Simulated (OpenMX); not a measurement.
Write the native input for OpenMX 3.8.5 that does the following.

```
Task                : band structure
Functional          : PBE
Potentials or basis : OpenMX 2013 PBE set, Sn7.0-s3p2d1, Se7.0-s3p2d1, Zn6.0H-s2p2d1, Cu6.0H-s2p2d1, grid cutoff 500 Ry
k mesh              : 7 × 7 × 7
Occupations         : fermi-dirac, width 0.05 eV
Spin                : no spin polarisation
Mixing scheme       : rmm-diisk
SCF threshold       : 1e-08 Ha
Solver              : band
Max SCF cycles      : 100
```

The system is ZnCu2SnSe4.

```
Sn Se Zn Cu
1.0
    -2.88564    2.88564    5.73983
     2.88564   -2.88564    5.73983
     2.88564    2.88564   -5.73983
Sn Se Zn Cu
1 4 1 2
Direct
  0.50000 0.50000 0.00000
  0.36347 0.88971 0.99322
  0.89649 0.37025 0.00678
  0.11029 0.10351 0.47375
  0.62975 0.63653 0.52625
  0.75000 0.25000 0.50000
  0.00000 0.00000 0.00000
  0.25000 0.75000 0.50000
```

The cell comes from a database or a generator and needn't be the stable form of this composition.

These files were run (other wordings do the same):

ZnCu2SnSe4.dat

```
System.CurrrentDirectory             ./
System.Name                          ZnCu2SnSe4
DATA.PATH                            ./DFT_DATA13
level.of.stdout                      1
level.of.fileout                     1
Species.Number                       4
<Definition.of.Atomic.Species
  Sn  Sn7.0-s3p2d1           Sn_PBE13
  Se  Se7.0-s3p2d1           Se_PBE13
  Zn  Zn6.0H-s2p2d1          Zn_PBE13H
  Cu  Cu6.0H-s2p2d1          Cu_PBE13H
Definition.of.Atomic.Species>

Atoms.Number                         8
Atoms.SpeciesAndCoordinates.Unit     FRAC
<Atoms.SpeciesAndCoordinates
    1  Sn    0.5000000000    0.5000000000    0.0000000000   7.000  7.000
    2  Se    0.3634660000    0.8897130000    0.9932200000   3.000  3.000
    3  Se    0.8964930000    0.3702460000    0.0067800000   3.000  3.000
    4  Se    0.1102870000    0.1035070000    0.4737530000   3.000  3.000
    5  Se    0.6297540000    0.6365340000    0.5262470000   3.000  3.000
    6  Zn    0.7500000000    0.2500000000    0.5000000000  10.000 10.000
    7  Cu    0.0000000000    0.0000000000    0.0000000000   9.500  9.500
    8  Cu    0.2500000000    0.7500000000    0.5000000000   9.500  9.500
Atoms.SpeciesAndCoordinates>

Atoms.UnitVectors.Unit               Ang
<Atoms.UnitVectors
    -2.8856370000    2.8856370000    5.7398310000
     2.8856370000   -2.8856370000    5.7398310000
     2.8856370000    2.8856370000   -5.7398310000
Atoms.UnitVectors>

scf.XcType                           GGA-PBE
scf.SpinPolarization                 off
scf.ElectronicTemperature            580.226
scf.energycutoff                     500.0
scf.maxIter                          100
scf.EigenvalueSolver                 band
scf.Kgrid                            7 7 7
scf.Mixing.Type                      rmm-diisk
scf.Init.Mixing.Weight               0.05
scf.Min.Mixing.Weight                0.001
scf.Max.Mixing.Weight                0.3
scf.Mixing.History                   25
scf.Mixing.StartPulay                8
scf.criterion                        1.0e-8
scf.stress.tensor                    on
MD.Type                              nomd
Band.dispersion                      on
Band.Nkpath                          11
<Band.kpath
   18   0.000000  0.000000  0.000000    0.000000  0.000000  0.500000  G X
    5   0.000000  0.000000  0.500000   -0.126373  0.126373  0.500000  X Y
   10  -0.126373  0.126373  0.500000   -0.313187  0.313187  0.313187  Y S
   16  -0.313187  0.313187  0.313187    0.000000  0.000000  0.000000  S G
   13   0.000000  0.000000  0.000000    0.500000  0.500000 -0.500000  G Z
   10   0.500000  0.500000 -0.500000    0.313187  0.686813 -0.313187  Z S1
    7   0.313187  0.686813 -0.313187    0.000000  0.500000  0.000000  S1 N
   13   0.000000  0.500000  0.000000    0.250000  0.250000  0.250000  N P
    8   0.250000  0.250000  0.250000    0.500000  0.500000 -0.126373  P Y1
   14   0.500000  0.500000 -0.126373    0.500000  0.500000 -0.500000  Y1 Z
    7   0.000000  0.000000  0.500000    0.250000  0.250000  0.250000  X P
Band.kpath>
```

Potentials or basis: OpenMX 2013 PBE set, Sn7.0-s3p2d1, Se7.0-s3p2d1, Zn6.0H-s2p2d1, Cu6.0H-s2p2d1, grid cutoff 500 Ry.

Run with:

```bash
$ openmx ZnCu2SnSe4.dat -nt 1 > ZnCu2SnSe4.std
```

Results of the run:

| Property | Result |
| --- | --- |
| Pressure | 3.2 GPa |
| Largest force | 0.160 eV/Å |
| Band gap along the path | none (metal or under the smearing width) |
| Mulliken charges | Sn +1.25; Se -0.39; Zn +0.31; Cu +0.00, -0.00 e |

Caveat: the transition metal has a single d function, too few for pressures, volumes and moments; Mulliken charges move with the basis; spin-orbit coupling is left out, which moves the levels of the heavy elements; the basis of atomic orbitals isn't converged, which shifts pressures, moduli and gaps; the run has no spin polarisation.

It took 3.5 min on 1 thread of Arm Neoverse V2, on a shared host, peak memory 1.3 GiB.
